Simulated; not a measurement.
# Band table of AgI

```xyz
4
Lattice="4.5800 0.0458 0.0458 -2.2503 3.9435 0.0168 0.0751 0.0751 7.5100" Properties=species:S:1:pos:R:3 pbc="T T T"
Ag    0.0264    2.6443    0.0264
Ag    2.3408    1.3826    3.7911
I     0.0546    2.6724    2.8427
I     2.3689    1.4107    6.6074
```

Atoms are numbered in the order listed.

The cell is COD entry 1011050, as deposited and not checked against the literature; nothing was relaxed. It is an old determination, and later ones may differ. The listed cell was then made from it by scaling, straining or moving an atom.

No spin–orbit coupling, which matters for the heavy atoms here.

Method: DFT, LDA, all-electron LAPW, scalar-relativistic.

The runs use a Γ-centred 8×8×4 k mesh, Fermi–Dirac smearing of 0.01 eV, basis error target 0.5 meV/atom, no spin polarisation.

Path points, in fractions of the reciprocal vectors: Γ (0.000, 0.000, 0.000), X (0.000, -0.500, 0.000), Y (0.000, 0.000, 0.500), Z (-0.500, 0.000, 0.000), R2 (-0.500, 0.500, -0.500), T2 (-0.500, 0.000, -0.500), U2 (-0.500, 0.500, 0.000). Levels in eV from the valence-band top; bands 37 to 63, counted from the lowest band of the run. The gap is 1.05 eV, direct at Γ.

```
# k(1/Å) point b37 b38 b39 b40 b41 b42 b43 b44 b45 b46 b47 b48 b49 b50 b51 b52 b53 b54 b55 b56 b57 b58 b59 b60 b61 b62 b63
0.000 Γ -12.97 -12.67 -4.30 -4.29 -4.28 -4.26 -4.15 -4.14 -3.21 -3.20 -3.10 -3.10 -3.01 -0.77 -0.73 -0.12 -0.04 0.00 1.05 2.40 5.54 5.70 5.75 6.44 6.64 7.08 8.42
0.158 - -12.94 -12.66 -4.32 -4.28 -4.27 -4.22 -4.15 -4.12 -3.22 -3.20 -3.11 -3.10 -2.99 -1.05 -0.86 -0.46 -0.17 -0.09 1.51 2.73 5.28 5.74 5.90 6.33 6.73 6.93 8.00
0.317 - -12.88 -12.63 -4.38 -4.24 -4.23 -4.15 -4.10 -4.05 -3.25 -3.20 -3.13 -3.09 -2.93 -1.66 -1.16 -1.10 -0.37 -0.27 2.22 3.29 4.88 5.73 6.03 6.54 6.64 7.30 7.51
0.475 - -12.79 -12.59 -4.43 -4.26 -4.18 -4.08 -3.97 -3.94 -3.27 -3.18 -3.15 -3.08 -2.85 -2.23 -1.72 -1.46 -0.66 -0.50 2.78 3.47 4.79 5.47 6.16 6.81 7.22 7.38 8.10
0.634 - -12.71 -12.57 -4.44 -4.30 -4.14 -3.99 -3.92 -3.85 -3.22 -3.15 -3.10 -3.06 -2.89 -2.52 -2.17 -1.73 -0.96 -0.69 3.05 3.42 4.68 5.53 6.15 7.11 7.33 8.29 8.97
0.792 X -12.67 -12.57 -4.42 -4.34 -4.12 -3.95 -3.91 -3.81 -3.19 -3.13 -3.08 -3.06 -2.82 -2.72 -2.29 -1.84 -1.11 -0.76 3.12 3.39 4.60 5.67 6.13 7.10 7.37 8.95 9.22
0.970 - -12.70 -12.58 -4.45 -4.33 -4.13 -3.98 -3.93 -3.86 -3.21 -3.15 -3.09 -3.06 -2.90 -2.48 -2.15 -1.71 -0.97 -0.72 2.99 3.44 4.75 5.38 6.20 7.09 7.27 8.29 8.86
1.148 - -12.77 -12.62 -4.46 -4.33 -4.16 -4.08 -4.01 -3.97 -3.24 -3.17 -3.11 -3.09 -2.71 -2.12 -1.77 -1.38 -0.74 -0.59 2.77 3.53 4.90 5.11 6.30 6.58 7.05 7.63 7.87
1.325 - -12.82 -12.68 -4.43 -4.37 -4.21 -4.17 -4.12 -4.09 -3.21 -3.18 -3.12 -3.11 -2.46 -1.54 -1.35 -0.97 -0.69 -0.45 2.68 3.36 4.86 5.12 5.93 6.22 6.67 6.94 8.11
1.503 - -12.85 -12.76 -4.40 -4.39 -4.24 -4.23 -4.19 -4.17 -3.17 -3.16 -3.13 -3.13 -2.15 -1.45 -0.79 -0.61 -0.53 -0.36 2.52 2.79 5.01 5.36 5.82 6.00 6.22 6.35 8.81
1.681 Y -12.82 -12.82 -4.39 -4.38 -4.25 -4.24 -4.21 -4.20 -3.15 -3.15 -3.14 -3.14 -1.79 -1.79 -0.43 -0.42 -0.38 -0.37 2.40 2.41 5.41 5.42 5.84 5.89 6.00 6.05 8.98
1.765 - -12.87 -12.78 -4.39 -4.37 -4.26 -4.25 -4.20 -4.19 -3.17 -3.16 -3.13 -3.13 -2.16 -1.40 -0.54 -0.49 -0.31 -0.26 2.23 2.47 5.25 5.74 5.75 5.89 6.03 6.17 8.75
1.848 - -12.91 -12.74 -4.37 -4.34 -4.28 -4.26 -4.18 -4.17 -3.18 -3.17 -3.12 -3.12 -2.48 -1.01 -0.63 -0.58 -0.21 -0.16 1.94 2.46 5.28 5.66 5.80 6.10 6.25 6.33 8.59
1.932 - -12.94 -12.70 -4.33 -4.31 -4.29 -4.27 -4.17 -4.16 -3.20 -3.19 -3.11 -3.11 -2.75 -0.71 -0.66 -0.61 -0.13 -0.07 1.57 2.43 5.44 5.61 5.74 6.29 6.48 6.64 8.48
2.016 - -12.96 -12.68 -4.31 -4.29 -4.28 -4.27 -4.15 -4.15 -3.21 -3.20 -3.11 -3.11 -2.94 -0.76 -0.71 -0.28 -0.07 -0.02 1.22 2.41 5.54 5.67 5.71 6.40 6.60 6.95 8.44
2.099 Γ -12.97 -12.67 -4.30 -4.29 -4.28 -4.26 -4.15 -4.14 -3.21 -3.20 -3.10 -3.10 -3.01 -0.77 -0.73 -0.12 -0.04 0.00 1.05 2.40 5.54 5.70 5.75 6.44 6.64 7.08 8.42
2.257 - -12.94 -12.66 -4.32 -4.28 -4.27 -4.22 -4.14 -4.12 -3.22 -3.20 -3.11 -3.10 -2.99 -1.07 -0.84 -0.48 -0.17 -0.07 1.51 2.73 5.24 5.81 5.90 6.27 6.82 6.91 7.97
2.414 - -12.88 -12.63 -4.38 -4.25 -4.24 -4.14 -4.09 -4.05 -3.25 -3.20 -3.14 -3.09 -2.93 -1.68 -1.14 -1.10 -0.36 -0.24 2.22 3.32 4.84 5.76 6.07 6.50 6.64 7.36 7.50
2.571 - -12.80 -12.60 -4.43 -4.27 -4.19 -4.06 -3.97 -3.95 -3.26 -3.18 -3.16 -3.08 -2.85 -2.25 -1.75 -1.42 -0.65 -0.46 2.79 3.53 4.76 5.48 6.22 6.80 7.21 7.33 8.14
2.728 - -12.72 -12.58 -4.44 -4.32 -4.15 -3.97 -3.90 -3.87 -3.22 -3.15 -3.10 -3.06 -2.90 -2.52 -2.21 -1.68 -0.96 -0.64 3.08 3.49 4.67 5.52 6.23 7.07 7.32 8.23 9.00
2.885 Z -12.68 -12.58 -4.42 -4.36 -4.14 -3.94 -3.88 -3.83 -3.20 -3.13 -3.08 -3.06 -2.82 -2.75 -2.32 -1.79 -1.10 -0.72 3.15 3.47 4.60 5.64 6.21 7.06 7.37 8.90 9.24
3.066 - -12.68 -12.58 -4.40 -4.32 -4.14 -3.95 -3.92 -3.83 -3.21 -3.16 -3.07 -3.05 -2.89 -2.63 -2.26 -1.84 -1.10 -0.86 3.28 3.76 4.67 5.46 6.05 7.05 7.44 8.27 9.14
3.246 - -12.67 -12.58 -4.36 -4.29 -4.15 -4.03 -3.93 -3.86 -3.23 -3.17 -3.07 -3.01 -2.88 -2.49 -2.18 -1.89 -1.19 -1.01 3.56 4.15 4.78 5.35 5.93 6.47 7.15 8.04 8.69
3.427 - -12.65 -12.59 -4.39 -4.34 -4.15 -4.04 -3.94 -3.89 -3.21 -3.16 -3.08 -2.98 -2.85 -2.54 -2.04 -1.73 -1.34 -0.99 3.47 3.95 4.91 5.25 5.75 6.44 7.27 7.66 8.71
3.608 - -12.63 -12.60 -4.49 -4.46 -4.08 -4.00 -3.94 -3.91 -3.14 -3.13 -3.06 -2.99 -2.87 -2.74 -1.70 -1.47 -1.35 -1.06 3.06 3.39 4.70 4.96 6.25 6.83 7.35 7.83 8.95
3.788 R2 -12.62 -12.61 -4.53 -4.52 -4.01 -4.00 -3.94 -3.93 -3.11 -3.11 -3.01 -3.01 -2.90 -2.88 -1.38 -1.38 -1.28 -1.26 2.98 3.00 4.66 4.70 7.03 7.08 7.33 7.37 9.41
3.968 - -12.66 -12.61 -4.52 -4.49 -4.06 -4.01 -3.98 -3.93 -3.14 -3.13 -3.11 -3.06 -2.74 -2.59 -1.57 -1.41 -1.14 -1.06 2.89 3.25 4.66 4.88 6.73 6.87 7.14 7.65 8.72
4.148 - -12.75 -12.63 -4.48 -4.40 -4.14 -4.10 -4.04 -3.98 -3.21 -3.17 -3.11 -3.09 -2.55 -2.09 -1.74 -1.31 -0.82 -0.74 2.85 3.49 4.77 5.03 6.39 6.50 6.81 7.55 7.97
4.328 - -12.85 -12.65 -4.40 -4.30 -4.21 -4.19 -4.11 -4.06 -3.22 -3.20 -3.11 -3.09 -2.71 -1.58 -1.25 -1.09 -0.48 -0.39 2.43 3.31 4.95 5.33 6.04 6.14 6.81 7.09 7.90
4.508 - -12.94 -12.67 -4.33 -4.27 -4.26 -4.25 -4.15 -4.12 -3.21 -3.20 -3.11 -3.10 -2.93 -1.01 -0.87 -0.54 -0.19 -0.13 1.62 2.74 5.32 5.68 5.83 6.26 6.63 6.93 8.14
4.687 Γ -12.97 -12.67 -4.30 -4.29 -4.28 -4.26 -4.15 -4.14 -3.21 -3.20 -3.10 -3.10 -3.01 -0.77 -0.73 -0.12 -0.04 0.00 1.05 2.40 5.54 5.70 5.75 6.44 6.64 7.08 8.42
4.863 - -12.94 -12.67 -4.32 -4.28 -4.27 -4.24 -4.14 -4.13 -3.22 -3.20 -3.10 -3.10 -2.93 -1.05 -0.82 -0.59 -0.18 -0.09 1.61 2.74 5.24 5.80 5.84 6.12 6.79 6.94 8.11
5.039 - -12.86 -12.65 -4.40 -4.32 -4.22 -4.18 -4.09 -4.07 -3.23 -3.19 -3.10 -3.09 -2.72 -1.61 -1.32 -1.02 -0.46 -0.34 2.43 3.35 4.88 5.34 6.07 6.17 6.83 7.20 7.87
5.215 - -12.76 -12.63 -4.48 -4.41 -4.15 -4.08 -4.02 -4.00 -3.21 -3.16 -3.10 -3.08 -2.55 -2.12 -1.81 -1.22 -0.78 -0.67 2.88 3.58 4.71 5.04 6.37 6.58 6.77 7.65 7.97
5.391 - -12.67 -12.62 -4.53 -4.50 -4.08 -3.99 -3.97 -3.94 -3.14 -3.13 -3.10 -3.06 -2.75 -2.62 -1.62 -1.32 -1.07 -1.01 2.96 3.33 4.64 4.91 6.71 6.98 7.11 7.75 8.66
5.567 T2 -12.64 -12.62 -4.54 -4.53 -4.04 -3.97 -3.94 -3.92 -3.11 -3.10 -3.03 -3.02 -2.94 -2.88 -1.38 -1.28 -1.25 -1.22 3.01 3.09 4.64 4.79 7.02 7.15 7.42 7.43 9.27
5.745 - -12.65 -12.61 -4.50 -4.48 -4.08 -3.99 -3.94 -3.91 -3.14 -3.13 -3.06 -3.00 -2.88 -2.78 -1.68 -1.45 -1.25 -1.06 3.10 3.48 4.73 5.02 6.19 6.93 7.38 7.79 8.97
5.923 - -12.66 -12.59 -4.40 -4.35 -4.15 -4.03 -3.94 -3.89 -3.21 -3.16 -3.07 -2.98 -2.85 -2.56 -2.03 -1.72 -1.30 -0.99 3.48 4.00 4.94 5.28 5.78 6.37 7.13 7.72 8.79
6.101 - -12.66 -12.58 -4.36 -4.28 -4.14 -4.04 -3.93 -3.87 -3.23 -3.17 -3.08 -3.02 -2.87 -2.48 -2.18 -1.90 -1.23 -1.01 3.54 4.08 4.76 5.34 5.89 6.54 7.30 7.99 8.63
6.278 - -12.66 -12.57 -4.41 -4.28 -4.13 -3.98 -3.94 -3.82 -3.20 -3.15 -3.08 -3.06 -2.88 -2.59 -2.23 -1.90 -1.13 -0.93 3.23 3.60 4.68 5.49 5.95 7.17 7.45 8.45 8.98
6.456 U2 -12.66 -12.57 -4.42 -4.32 -4.12 -3.96 -3.93 -3.80 -3.18 -3.13 -3.09 -3.06 -2.83 -2.69 -2.26 -1.90 -1.12 -0.81 3.08 3.31 4.60 5.70 6.05 7.14 7.37 9.01 9.27
```

Cost: the run behind this (4 atoms in its input) took 11 min on one thread of Arm Neoverse V1, with a peak memory of 1.6 GiB. Launch command: `dft run input.yaml --threads 1 --pin off --max-ram 6144MiB --backend cpu --events-out ev --progress --plain --runs-dir out`. The host was shared with other jobs. The program was a development build.
